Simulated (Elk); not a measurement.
# HgTe: equation of state with LDA

The system is HgTe.

```
Hg Te
1.0
    -3.04560    3.04560    1.55941
     3.04560   -3.04560    1.55941
     3.04560    3.04560   -1.55941
Hg Te
1 1
Direct
  0.75000 0.25000 0.50000
  0.00000 0.00000 0.00000
```

Measurements of this composition are mostly on another form, of space group No. 216.

```
Program             : Elk 11.2.3 (patched build)
Task                : equation of state
Functional          : LDA
Potentials or basis : APW+lo converged
rgkmax              : 10
k mesh              : 10 × 10 × 10
Occupations         : fermi-dirac, width 0.05 eV
Spin                : no spin polarisation
```

```yaml
Equilibrium_volume: "26.01 Å³/atom (rough: see the caveat)"
Bulk_modulus_at_fixed_shape_and_positions: 60 GPa (rough)
```

Energy against volume, from the lowest point:
```
volume (Å³/atom)  energy (meV/atom)
          27.193               0.00
          27.772              10.37
          28.351              23.89
          28.929              40.16
          29.508              58.81
          30.086              79.47
          30.665             101.93
```

All runs of the series together: 30 min on 2 threads of Intel(R) Xeon(R) 6975P-C (Granite Rapids), on a shared host.

Caveat: the minimum lies near or beyond the end of the volumes run; the cell was scaled at fixed shape and fractional positions, which overstates the stiffness of a crystal with free parameters, most of all of layers and chains. The run has no spin-orbit coupling, so splittings on Hg, Te are missing.
